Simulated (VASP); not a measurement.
LiTaO3:

```
Li Ta O
1.0
     2.57700    1.48783    4.59433
    -2.57700    1.48783    4.59433
     0.00000   -2.97566    4.59433
Li Ta O
2 2 6
Direct
  0.28080 0.28080 0.28080
  0.78080 0.78080 0.78080
  0.00090 0.00090 0.00090
  0.50090 0.50090 0.50090
  0.11927 0.36370 0.72643
  0.72643 0.11927 0.36370
  0.36370 0.72643 0.11927
  0.22643 0.86370 0.61927
  0.86370 0.61927 0.22643
  0.61927 0.22643 0.86370
```

| Item | Value |
| --- | --- |
| Program | VASP 6.6.1 |
| Task | relaxation of cell and atoms |
| Functional | PBE |
| Potentials or basis | VASP PAW PBE potentials, release 64 (Li_sv, Ta_pv, O) |
| Cutoff | 600 eV |
| k mesh | 6 × 6 × 6 |
| Occupations | gaussian, width 0.03 eV |
| Spin | no spin polarisation |

At the start: pressure 5.7 GPa; volume 10.57 Å³/atom.

Problem. Where does the relaxation end?

Solution. Over 13 steps the energy falls by 4.9 meV/atom and the volume is 10.83 Å³/atom (+2.4 %); space group R3c (No. 161, to 0.05 Å).

Step by step:
```tsv
step	energy change (eV)	largest force (eV/Å)	pressure (GPa)	volume (Å³)
1	0.0000	0.2869	5.68	105.69
2	0.0531	0.5177	-7.31	111.53
3	-0.0456	0.0909	0.06	107.99
4	-0.0456	0.0856	0.17	107.94
5	-0.0474	0.0400	0.07	108.11
6	-0.0479	0.0490	-0.01	108.24
7	-0.0482	0.0226	-0.07	108.26
8	-0.0483	0.0183	-0.13	108.28
9	-0.0483	0.0147	0.23	108.13
10	-0.0484	0.0157	0.06	108.20
11	-0.0484	0.0122	0.04	108.21
12	-0.0485	0.0104	0.01	108.24
13	-0.0486	0.0051	-0.03	108.27
```

Final structure:
```
CELL_PARAMETERS angstrom
2.59567 1.49861 4.63895
-2.59567 1.49861 4.63895
0.00000 -2.99722 4.63895
ATOMIC_POSITIONS crystal
Li 0.28194 0.28194 0.28194
Li 0.78194 0.78194 0.78194
Ta 0.99993 0.99993 0.99993
Ta 0.49993 0.49993 0.49993
O 0.11850 0.36366 0.72707
O 0.72707 0.11850 0.36366
O 0.36366 0.72707 0.11850
O 0.22707 0.86366 0.61850
O 0.86366 0.61850 0.22707
O 0.61850 0.22707 0.86366
```

Caveat: the cutoff is under 1.25 times the usual one of these potentials, so pressure, stress and relaxed cells hold a basis-set (Pulay) error.

The PBE cell relaxation behind this (10 atoms in its input) took 5.7 min on 4 MPI ranks of Intel Xeon Platinum 8375C (Ice Lake). Command: `mpirun -np 4 vasp_std > vasp.out`. The host was shared, so the time is rough.
